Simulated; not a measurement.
TaS2:

```
Ta S
1.0
     3.35000    0.00000    0.00000
    -1.67500    2.90119    0.00000
     0.00000    0.00000    5.86000
Ta S
1 2
Direct
  0.00000 0.00000 0.00000
  0.66667 0.33333 0.75000
  0.33333 0.66667 0.25000
```

```yaml
Program: an electronic-structure code
Task: relaxation of cell and atoms
Functional: PBE
Potentials_or_basis: built-in PAW
Cutoff: "420 eV (not typed: the program's choice for these potentials)"
k_mesh: 9 × 9 × 5
Occupations: fermi-dirac, width 0.05 eV
Spin: no spin polarisation
```

At the start: volume 18.98 Å³/atom.

Where does the relaxation end?

It ends after 13 steps and the volume is 22.23 Å³/atom (+17.1 %); space group P-3m1 (No. 164, to 0.05 Å).

Step by step:
| step | energy change (eV) | largest force (eV/Å) | volume (Å³) |
| --- | --- | --- | --- |
| 1 | 0.0000 | 1.2324 | 56.95 |
| 2 | -0.1069 | 0.5724 | 60.51 |
| 3 | -0.1319 | 0.0691 | 63.36 |
| 4 | -0.1389 | 0.0451 | 63.05 |
| 5 | -0.1403 | 0.0234 | 63.62 |
| 6 | -0.1411 | 0.0090 | 64.63 |
| 7 | -0.1412 | 0.0004 | 65.02 |
| 8 | -0.1412 | 0.0025 | 65.22 |
| 9 | -0.1447 | 0.0014 | 65.22 |
| 10 | -0.1449 | 0.0065 | 66.12 |
| 11 | -0.1450 | 0.0003 | 66.56 |
| 12 | -0.1449 | 0.0015 | 66.69 |
| 13 | -0.1452 | 0.0014 | 66.69 |

Final structure:
```
Ta S
1.0
     3.37774    0.00000    0.00000
    -1.68887    2.92521    0.00000
     0.00000    0.00000    6.74987
Ta S
1 2
Direct
  0.00000 0.00000 0.00000
  0.66667 0.33333 0.77269
  0.33333 0.66667 0.22731
```

Caveat: the volume moved by over 15 %; the plane-wave basis is chosen anew once the cell has moved, so the energies of steps on either side of that aren't comparable; this functional lacks dispersion, which binds the layers, so the pressure and a relaxed spacing across them are unreliable, and here the layers came unbound; the volume moved by +17 % from the deposited cell, more than functionals usually miss.

Timing: the PBE cell relaxation behind this (3 atoms in its input) took 15 s (wall time) on 2 threads of Intel Xeon Platinum 8488C (Sapphire Rapids), with a peak memory of 0.44 GiB. Command: `dft run input.yaml --threads 2 --pin off --max-ram 5632MiB --backend cpu --events-out ev --progress --plain --runs-dir out`. The host was shared, so the time is rough. The program was a development build.
